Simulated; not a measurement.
The system is NbRh.

```
CELL_PARAMETERS angstrom
4.51000 0.00000 0.00000
0.00000 2.81300 0.00000
0.00000 0.00000 4.80800
ATOMIC_POSITIONS crystal
Rh 0.75000 0.50000 0.32800
Rh 0.25000 0.50000 0.67200
Nb 0.75000 0.00000 0.81800
Nb 0.25000 0.00000 0.18200
```

Base run:

| Quantity | Value |
| --- | --- |
| Program | unnamed code |
| Functional | r2SCAN |
| Potentials or basis | built-in PAW |
| Cutoff | 500 eV |
| Density cutoff | 2000 eV |
| k mesh | 5 × 7 × 5 |
| Occupations | fermi-dirac, width 0.05 eV |
| Spin | no spin polarisation |
| Hubbard terms | Nb d U = 2 eV, Rh d U = 2 eV |

Its results: band gap on the k mesh none (metal or under the smearing width); pressure 7.8 GPa; largest force 0.789 eV/Å.

**Question.** The run is repeated on the same cell with these changes: hubbard terms from Nb d U = 2 eV, Rh d U = 2 eV to none; hubbard projectors from ortho-atomic (the default) to none. What comes out?

**Answer.** Band gap on the k mesh none (metal or under the smearing width); pressure 6.7 GPa; largest force 0.735 eV/Å.

Caveats: the PAW data sets come from PBE, with cores solved anew for the run's functional, which leaves a small shift of forces and pressure; U without spin polarisation on a metal has little footing (some runs); the U is typed as a test and isn't derived for this compound (some runs).

Not every run made on this cell is shown here.

Wall time of the runs with 4 atoms in the input: r2SCAN single point, 5.3 s; r2SCAN+U single point, 7.4 s. They ran on 2 threads of Arm Neoverse V2. Launch command: `dft run input.yaml --threads 2 --pin off --max-ram 5632MiB --backend cpu --events-out ev --progress --plain --runs-dir out`. This isn't a like-for-like benchmark. The hosts were shared, so the times are rough. The program was a development build.
